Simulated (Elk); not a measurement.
# Ac (Fm-3m) in Elk: notebook

Runs on Ac. Level: PBEsol. Tasks: equation of state.

Everything below comes from runs of Elk 11.2.3 (patched build). Logs are shortened: lines on timing, memory, paths and dates and some standing lists are left out, and cuts for length are marked.

### 1 Starting point

Symmetry: Fm-3m, No. 225, cubic system. The conventional cell has a = 5.311 Å, b = 5.311 Å, c = 5.311 Å, α = 90.00°, β = 90.00°, γ = 90.00°. Around Ac (site symmetry m-3m) lie 12 Ac at 3.76 Å.

### 2 Equation of state, PBEsol, 35.95 Å³/atom (volume scaled by 0.96)

File run.py:

```python
from ase.io import read
from dftd3.ase import DFTD3
from dftd4.ase import DFTD4
from ase.calculators.elk import ELK, ElkProfile

atoms = read("POSCAR", format="vasp")
params = {
    'tasks': [[0]],
    'xctype': 22,
    'ngridk': [9, 9, 9],
    'rgkmax': 10.0,
    'gmaxvr': 20.0,
    'lmaxapw': 10,
    'lmaxo': 8,
    'nrmtscf': 1.5,
    'nxlo': 2,
    'lorbcnd': True,
    'nempty': 8,
    'epspot': 1e-06,
    'epsengy': 1e-05,
    'maxscl': 120,
    'stype': 3,
    'swidth': 0.001837466,
    'tforce': True,
}
atoms.calc = ELK(profile=ElkProfile(command="elk", sppath="./"), directory=".", **params)
print("forces (eV/A)")
print(atoms.get_forces().round(5))
print("energy (eV)", atoms.get_potential_energy())
for name, calc in [('D3', DFTD3(method='pbesol', damping='d3zero')), ('D3(BJ)', DFTD3(method='pbesol', damping='d3bj')), ('D4', DFTD4(method='pbesol'))]:
    copy = atoms.copy()
    copy.calc = calc
    print("dispersion", name, "energy (eV)", copy.get_potential_energy())
print("Fermi level (eV)", atoms.calc.get_fermi_level())
```

File POSCAR:

```
Ac
1.0
    0.0000000000      2.6196104654      2.6196104654
    2.6196104654      0.0000000000      2.6196104654
    2.6196104654      2.6196104654      0.0000000000
Ac
1
Direct
    0.0000000000      0.0000000000      0.0000000000
```

File Ac.in:

```
 'Ac'                                       : spsymb
 'actinium'                                 : spname
  -89.0000                                  : spzn
   413795.6864                              : spmass
  0.212000E-06    3.0000    62.2472    800    : rminsp, rmt, rmaxsp, nrmt
  26                                        : nstsp
   1   0   1   2.00000  T                   : nsp, lsp, ksp, occsp, spcore
   2   0   1   2.00000  T
   2   1   1   2.00000  T
   2   1   2   4.00000  T
   3   0   1   2.00000  T
   3   1   1   2.00000  T
   3   1   2   4.00000  T
   3   2   2   4.00000  T
   3   2   3   6.00000  T
   4   0   1   2.00000  T
   4   1   1   2.00000  T
   4   1   2   4.00000  T
   4   2   2   4.00000  T
   4   2   3   6.00000  T
   4   3   3   6.00000  T
   4   3   4   8.00000  T
   5   0   1   2.00000  T
   5   1   1   2.00000  T
   5   1   2   4.00000  T
   5   2   2   4.00000  F
   5   2   3   6.00000  F
   6   0   1   2.00000  F
   6   1   1   2.00000  F
   6   1   2   4.00000  F
   6   2   2   1.00000  F
   7   0   1   2.00000  F
   1                                        : apword
    0.1500   0  F                           : apwe0, apwdm, apwve
   0                                        : nlx
  7    : nlorb
   0   2                                    : lorbl, lorbord
    0.1500   0  F                           : lorbe0, lorbdm, lorbve
    0.1500   1  F
   1   2                                    : lorbl, lorbord
    0.1500   0  F                           : lorbe0, lorbdm, lorbve
    0.1500   1  F
   2   2                                    : lorbl, lorbord
    0.1500   0  F                           : lorbe0, lorbdm, lorbve
    0.1500   1  F
   2   2                                    : lorbl, lorbord
    0.1500   0  F                           : lorbe0, lorbdm, lorbve
   -2.8323   0  T
   0   2                                    : lorbl, lorbord
    0.1500   0  F                           : lorbe0, lorbdm, lorbve
   -1.4862   0  T
   1   2                                    : lorbl, lorbord
    0.1500   0  F                           : lorbe0, lorbdm, lorbve
   -0.6749   0  T
   3   2
    0.5000   0  F
    0.5000   1  F
```

Potentials or basis: APW+lo converged.

On the command line:

```
$ OMP_NUM_THREADS=2 python run.py
```

INFO.OUT:

```text
┌─────────────────────────┐
│ Elk code version 11.2.3 │
└─────────────────────────┘

All units are atomic (Hartree, Bohr, etc.)

┌─────────────────────────────────────────────────┐
│ Ground-state run starting from atomic densities │
└─────────────────────────────────────────────────┘

Lattice vectors :
   0.000000000       4.950346336       4.950346336
   4.950346336       0.000000000       4.950346336
   4.950346336       4.950346336       0.000000000

Reciprocal lattice vectors :
 -0.6346207801      0.6346207801      0.6346207801
  0.6346207801     -0.6346207801      0.6346207801
  0.6346207801      0.6346207801     -0.6346207801

Unit cell volume      :    242.6256701
Brillouin zone volume :    1.022357664

Muffin-tin inner radius fraction :   0.1000000000E-01

Nuclei treated as point charges

Species : 1 (Ac)
 parameters loaded from : Ac.in
 name : actinium
 nuclear charge    :   -89.00000000
 electronic charge :    89.00000000
 atomic mass :    413795.6864
 muffin-tin radius :    3.000000000
 number of radial points in muffin-tin :   1197
 inner part over the whole radius :   0.9925413468E-02
 number on inner part of muffin-tin    :    870
 approximate nuclear radius :   0.1079034535E-03
 number of mesh points to nuclear radius :    472
 atomic positions (lattice), magnetic fields (Cartesian) :
  1 :   0.00000000  0.00000000  0.00000000    0.00000000  0.00000000  0.00000000

Total number of atoms per unit cell :    1
Total muffin-tin volume :    113.0973355
 ratio of muffin-tin to unit cell volume :   0.4661391990

Spin treatment :
 spin-unpolarised

Number of Bravais lattice symmetries :   48
Number of crystal symmetries         :   48
Crystal has inversion symmetry
Real symmetric eigensolver will be used

k-point grid :      9     9     9
k-point offset :    0.000000000       0.000000000       0.000000000
k-point set is reduced with full crystal symmetry group
Total number of k-points :       35

Muffin-tin radius times maximum |G+k| :    10.00000000
 using average radius
Maximum |G+k| for APW functions       :    3.333333333
Maximum (1/2)|G+k|²                   :    5.555555556
Maximum |G| for potential and density :    20.00000000
Constant for pseudocharge density :   15
 order of it for each species :   22
 order of it for pair densities of each species (exact exchange by exxq0 0: 24) :   19
Radial integration step length :    1

G-vector grid sizes :     45    45    45
Number of G-vectors :    32743

Maximum angular momentum used for
 APW functions            :   10
 outer part of muffin-tin :    8
 inner part of muffin-tin :    2

Total nuclear charge    :   -89.00000000
Total core charge       :    68.00000000
Total valence charge    :    21.00000000
Total excess charge     :    0.000000000
Total electronic charge :    89.00000000

Effective Wigner radius, rₛ :   0.8666013821

Number of empty states         :      8
Total number of valence states :     19
Total number of core states    :     68

Conduction state local-orbitals added automatically
Third-order local-orbitals added for an l without core states : F
Total number of local-orbitals :    126

Exchange-correlation functional :     22     0     0
 PBEsol, Phys. Rev. Lett. 100, 136406 (2008)
 gradient requirement :    1
 generalised gradient approximation (GGA)

Smearing type :    3
[... 16 lines left out ...]

Energies :
 Fermi                       :     0.22096878916319
 sum of occupied eigenvalues :     -16192.936512686
 electron kinetic            :      31083.668210593
 core electron kinetic       :      30799.519651743
 Coulomb                     :     -56419.610808449
 Coulomb potential           :     -46685.065873694
 nuclear-nuclear             :     -1834.0480657425
 electron-nuclear            :     -62510.778448353
 Madelung                    :     -33077.077871602
 xc potential                :     -591.53884958540
 exchange                    :     -437.94273501523
 correlation                 :     -6.1968290440543
 electron entropic           :    -0.44291212255152E-03
 total energy                :     -25780.082604827

Density of states at Fermi energy :    39.61076546
 (states/Hartree/unit cell)

Estimated indirect band gap :   0.4085795389E-02
 from k-point 32 to k-point 17
Estimated direct band gap   :   0.1754668629E-01
 at k-point 32

Charges :
 core                        :    68.00000000
 valence                     :    21.00000000
 interstitial                :    2.315320233
 muffin-tins (core leakage)
  species : 1 (Ac)
   atom 1                    :    86.68467977     (  0.3657964797E-05)
 total in muffin-tins        :    86.68467977
 total calculated charge     :    89.00005489
 total charge                :    89.00000000
 error                       :   0.5489422459E-04

┌─────────────────┐
│ Loop number : 2 │
└─────────────────┘

Energies :
 Fermi                       :     0.22260651082705
 sum of occupied eigenvalues :     -16192.875927983
 electron kinetic            :      31082.881109472
 core electron kinetic       :      30798.916190788
 Coulomb                     :     -56419.672281203
 Coulomb potential           :     -46685.032019806
 nuclear-nuclear             :     -1834.0480657425
 electron-nuclear            :     -62510.934240071
 Madelung                    :     -33077.156271300
 xc potential                :     -590.72501764975
 exchange                    :     -437.94493307869
 correlation                 :     -6.1968500182247
 electron entropic           :    -0.44309069002300E-03
 total energy                :     -25780.933397919

Density of states at Fermi energy :    39.62618286
 (states/Hartree/unit cell)

Estimated indirect band gap :   0.4087087411E-02
 from k-point 32 to k-point 17
Estimated direct band gap   :   0.1753296895E-01
 at k-point 32

Charges :
 core                        :    68.00000000
 valence                     :    21.00000000
 interstitial                :    2.314412307
 muffin-tins (core leakage)
  species : 1 (Ac)
   atom 1                    :    86.68558769     (  0.3653572250E-05)
 total in muffin-tins        :    86.68558769
 total calculated charge     :    89.00005498
 total charge                :    89.00000000
 error                       :   0.5497935955E-04

RMS change in Kohn-Sham potential (target) :   0.1835133480     (  0.1000000000E-05)
Absolute change in total energy (target)   :   0.8507930913     (  0.1000000000E-04)

[... 13 loops left out; their totals and residuals stand in TOTENERGY.OUT and RMSDVS.OUT ...]

┌──────────────────┐
│ Loop number : 16 │
└──────────────────┘

Energies :
 Fermi                       :     0.41125134928669
 sum of occupied eigenvalues :     -16180.675103455
 electron kinetic            :      31087.211185343
 core electron kinetic       :      30800.565641100
 Coulomb                     :     -56422.516872052
 Coulomb potential           :     -46682.550987830
 nuclear-nuclear             :     -1834.0480657425
 electron-nuclear            :     -62518.952667579
 Madelung                    :     -33081.241378137
 xc potential                :     -585.33530096874
 exchange                    :     -438.06115997381
 correlation                 :     -6.1980001434367
 electron entropic           :    -0.45980678457216E-03
 total energy                :     -25779.565306632

Density of states at Fermi energy :    41.15584088
 (states/Hartree/unit cell)

Estimated indirect band gap :   0.3900418791E-02
 from k-point 32 to k-point 17
Estimated direct band gap   :   0.1658072947E-01
 at k-point 32

Charges :
 core                        :    68.00000000
 valence                     :    21.00000000
 interstitial                :    2.253120960
 muffin-tins (core leakage)
  species : 1 (Ac)
   atom 1                    :    86.74687904     (  0.3394212385E-05)
 total in muffin-tins        :    86.74687904
 total calculated charge     :    89.00006202
 total charge                :    89.00000000
 error                       :   0.6201604934E-04

RMS change in Kohn-Sham potential (target) :   0.9637889712E-08 (  0.1000000000E-05)
Absolute change in total energy (target)   :   0.6772726920E-05 (  0.1000000000E-04)

Convergence targets achieved

┌──────────────────┐
│ Loop number : 17 │
└──────────────────┘

Energies :
 Fermi                       :     0.41125134875199
 sum of occupied eigenvalues :     -16180.675103554
 electron kinetic            :      31087.211185252
 core electron kinetic       :      30800.565641090
 Coulomb                     :     -56422.516872057
 Coulomb potential           :     -46682.550987847
 nuclear-nuclear             :     -1834.0480657425
 electron-nuclear            :     -62518.952667579
 Madelung                    :     -33081.241378133
 xc potential                :     -585.33530095979
 exchange                    :     -438.06115997413
 correlation                 :     -6.1980001433583
 electron entropic           :    -0.45980678454644E-03
 total energy                :     -25779.565306729

Density of states at Fermi energy :    41.15584088
 (states/Hartree/unit cell)

Estimated indirect band gap :   0.3900418475E-02
 from k-point 32 to k-point 17
Estimated direct band gap   :   0.1658072958E-01
 at k-point 32

Charges :
 core                        :    68.00000000
 valence                     :    21.00000000
 interstitial                :    2.253120956
 muffin-tins (core leakage)
  species : 1 (Ac)
   atom 1                    :    86.74687904     (  0.3394210651E-05)
 total in muffin-tins        :    86.74687904
 total calculated charge     :    89.00006202
 total charge                :    89.00000000
 error                       :   0.6201604863E-04

┌──────────────────────────────┐
│ Self-consistent loop stopped │
└──────────────────────────────┘

Wrote STATE.OUT

Warning : forces can be off the total's slope at a low rgkmax or by a GGA

Forces :
 species :    1 (Ac)
  atom :    1
   Hellmann-Feynman          :    -0.00000000    0.00000000   -0.00000000
   IBS                       :     0.00000000   -0.00000000    0.00000000
   total force               :     0.00000000    0.00000000    0.00000000
   total magnitude           :     0.00000000
```

It took 18 s on 2 threads of Arm Neoverse V2, shared host; peak memory 0.13 GiB.

Results:

* Free energy: -701497.7088 eV
* Band gap on the k mesh: none (metal or under the smearing width)
* Density of states at the Fermi level: 1.51 states/eV per cell

Caveat: spin-orbit coupling is left out, which moves the levels of the heavy elements; forces at this basis size can be off by some per cent.

### 3 Equation of state, PBEsol, 36.70 Å³/atom (volume scaled by 0.98)

run.py is that of step 2.

File POSCAR:

```
Ac
1.0
    0.0000000000      2.6376773153      2.6376773153
    2.6376773153      0.0000000000      2.6376773153
    2.6376773153      2.6376773153      0.0000000000
Ac
1
Direct
    0.0000000000      0.0000000000      0.0000000000
```

Ac.in is that of step 2.

Potentials or basis: APW+lo converged.

On the command line:

```
$ OMP_NUM_THREADS=2 python run.py
```

Run time: 18 s. Hardware: 2 threads of Arm Neoverse V2, shared host; peak memory 0.13 GiB.

It converged, with:

```
Free energy                          : -701497.7321 eV
Band gap on the k mesh               : none (metal or under the smearing width)
Density of states at the Fermi level : 1.48 states/eV per cell
```

Caveat: spin-orbit coupling is left out, which moves the levels of the heavy elements; forces at this basis size can be off by some per cent.

### 4 Equation of state, PBEsol, 37.45 Å³/atom

run.py is that of step 3.

File POSCAR:

```
Ac
1.0
    0.0000000000      2.6555000000      2.6555000000
    2.6555000000      0.0000000000      2.6555000000
    2.6555000000      2.6555000000      0.0000000000
Ac
1
Direct
    0.0000000000      0.0000000000      0.0000000000
```

Ac.in is that of step 3.

On the command line:

```
$ OMP_NUM_THREADS=2 python run.py
```

It took 18 s on 2 threads of Arm Neoverse V2, shared host; peak memory 0.13 GiB.

Results (log left out):

* Free energy: -701497.7517 eV
* Band gap on the k mesh: none (metal or under the smearing width)
* Density of states at the Fermi level: 1.55 states/eV per cell

Caveat: spin-orbit coupling is left out, which moves the levels of the heavy elements; forces at this basis size can be off by some per cent.

### 5 Equation of state, PBEsol, 38.20 Å³/atom (volume scaled by 1.02)

run.py is that of step 4.

File POSCAR:

```
Ac
1.0
    0.0000000000      2.6730866052      2.6730866052
    2.6730866052      0.0000000000      2.6730866052
    2.6730866052      2.6730866052      0.0000000000
Ac
1
Direct
    0.0000000000      0.0000000000      0.0000000000
```

Ac.in is that of step 4.

On the command line:

```
$ OMP_NUM_THREADS=2 python run.py
```

It took 18 s on 2 threads of Arm Neoverse V2, shared host; peak memory 0.13 GiB.

Results (log left out):

| Quantity | Value |
| --- | --- |
| Free energy | -701497.7679 eV |
| Band gap on the k mesh | none (metal or under the smearing width) |
| Density of states at the Fermi level | 1.68 states/eV per cell |

Caveat: spin-orbit coupling is left out, which moves the levels of the heavy elements; forces at this basis size can be off by some per cent.

### 6 Equation of state, PBEsol, 38.95 Å³/atom (volume scaled by 1.04)

run.py is that of step 5.

File POSCAR:

```
Ac
1.0
    0.0000000000      2.6904447968      2.6904447968
    2.6904447968      0.0000000000      2.6904447968
    2.6904447968      2.6904447968      0.0000000000
Ac
1
Direct
    0.0000000000      0.0000000000      0.0000000000
```

Ac.in is that of step 5.

Potentials or basis: APW+lo converged.

On the command line:

```
$ OMP_NUM_THREADS=2 python run.py
```

Run time: 17 s. Hardware: 2 threads of Arm Neoverse V2, shared host; peak memory 0.13 GiB.

The run converged. Its results:

```yaml
Free_energy: -701497.7810 eV
Band_gap_on_the_k_mesh: none (metal or under the smearing width)
Density_of_states_at_the_Fermi_level: 1.83 states/eV per cell
```

Caveat: spin-orbit coupling is left out, which moves the levels of the heavy elements; forces at this basis size can be off by some per cent.

### 7 Equation of state, PBEsol, 39.70 Å³/atom (volume scaled by 1.06)

run.py is that of step 6.

File POSCAR:

```
Ac
1.0
    0.0000000000      2.7075818499      2.7075818499
    2.7075818499      0.0000000000      2.7075818499
    2.7075818499      2.7075818499      0.0000000000
Ac
1
Direct
    0.0000000000      0.0000000000      0.0000000000
```

Ac.in is that of step 6.

On the command line:

```
$ OMP_NUM_THREADS=2 python run.py
```

Run time: 18 s. Hardware: 2 threads of Arm Neoverse V2, shared host; peak memory 0.13 GiB.

The run converged. Its results:

| Item | Value |
| --- | --- |
| Free energy | -701497.7912 eV |
| Band gap on the k mesh | none (metal or under the smearing width) |
| Density of states at the Fermi level | 1.92 states/eV per cell |

Caveat: spin-orbit coupling is left out, which moves the levels of the heavy elements; forces at this basis size can be off by some per cent.

### 8 Equation of state, PBEsol

run.py is that of step 7.

On the command line:

```
$ OMP_NUM_THREADS=2 python run.py
```

Wall time 1.8 min (2 threads of Arm Neoverse V2, shared host).

The run converged. Its results:

- Equilibrium volume: 42.68 Å³/atom (rough: see the caveat)
- Bulk modulus: 23 GPa (rough)

Energy against volume, from the lowest point:
| volume (Å³/atom) | energy (meV/atom) |
| --- | --- |
| 35.953 | 82.35 |
| 36.702 | 59.03 |
| 37.451 | 39.43 |
| 38.201 | 23.26 |
| 38.950 | 10.19 |
| 39.699 | 0.00 |

Caveat: the minimum lies near or beyond the end of the volumes run; spin-orbit coupling is left out, which moves the levels of the heavy elements.
